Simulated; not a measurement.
How far is PAW off for LaBr$_{2}$?

```
La Br
1.0
     4.09880    0.00000    0.00000
    -2.04940    3.54966    0.00000
     0.00000    0.00000   13.90000
La Br
2 4
Direct
  0.00000 0.00000 0.25000
  0.00000 0.00000 0.75000
  0.33333 0.66667 0.39070
  0.66667 0.33333 0.89070
  0.33333 0.66667 0.10930
  0.66667 0.33333 0.60930
```

Atoms are numbered in the order listed.

The cell is COD entry 1540321, as deposited and not checked against the literature; nothing was relaxed.

No spin–orbit coupling, which matters for the heavy atoms here.

All numbers are computed: DFT, PBE, PAW with the program's default frozen-core files, scalar-relativistic; DFT, PBE, all-electron PAW with datasets made for the crystal, scalar-relativistic; DFT, PBE, all-electron LAPW, scalar-relativistic.

For PAW: a Γ-centred 6×6×2 k mesh, Fermi–Dirac smearing of 0.03 eV, cutoff 420 eV, no spin polarisation; the mesh is coarse along some axis. The crystal-made all-electron datasets (AE datasets) take a cutoff of 240 eV at this cell. LAPW targets a basis error of 1 meV/atom. The runs share mesh, smearing and spin set-up. Plane-wave (PAW) pressures include the program's estimate of the Pulay term.

Stress and pressure are positive in compression.

Levels count from the Fermi level.

| quantity | PAW | AE datasets | LAPW |
| --- | --- | --- | --- |
| pressure (GPa) | 0.25 | 0.26 | 0.26 |
| stress xx (GPa) | 0.42 | 0.42 | 0.42 |
| stress zz (GPa) | -0.08 | -0.07 | -0.07 |
| force on Br3, z (eV/Å) | -0.261 | -0.260 | -0.260 |
| highest filled level at A (eV) | -3.823 | -3.823 | -3.823 |
| lowest empty level at A (eV) | 0.175 | 0.177 | 0.177 |
| highest filled level at L (eV) | -0.109 | -0.109 | -0.110 |
| lowest empty level at L (eV) | ? | 1.003 | 1.003 |
| highest filled level at H (eV) | -3.997 | -4.000 | -4.000 |
| lowest empty level at H (eV) | 0.341 | 0.343 | 0.343 |

(1) What belongs in the row "lowest empty level at L (eV)", column "PAW"?

## Answers

(1) 0.993.

Timing: 3 timed runs behind this (inputs of 6 atoms) took 18 to 54 s of wall time each, on 2 threads (processor not recorded). The program was a development build.
